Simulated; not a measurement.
## MnV: how the free axis answers a strain

MnV, Pm-3m, a = 2.871 Å. The structure is a COD entry; whether it is the stable form wasn't checked. The program: PBE, PAW, 420 eV, Γ-centred 14×14×14 mesh on 2 atoms, Gaussian smearing 0.10 eV; no spin polarisation. Series: uniaxial strain along c, with a, b and atoms relaxed; x is the strain in per cent. y is the change of a in per cent of 2.871 Å.

| x (%) | y (%) |
| --- | --- |
| -3.0 | ? |
| -2.0 | 0.41 |
| -1.0 | 0.20 |
| 0.0 | 0.00 |
| 1.0 | -0.18 |
| 2.0 | -0.37 |
| 3.0 | -0.56 |

Problem. Fit y = c1 x + c2 x² to the other rows, say what c1 measures, and predict the missing y.

Solution. Least squares on the rows shown. y = −0.1958 x + 0.003709 x². So −c1 = 0.196 is Poisson's ratio for this pair of axes. At x = -3.0 the fit asked for gives 0.62 %. The run gave 0.61 %, so the fit is 0.01 % too high, within twice the rms miss on the fitted rows (0.007 %).

Wall-clock times with 2 atoms in the input, where recorded: PBE single point, 3 s; PBE cell relaxation (6 runs), 19 to 25 s each. They ran on one thread (processor not recorded). This isn't a like-for-like benchmark. The program was a development build.
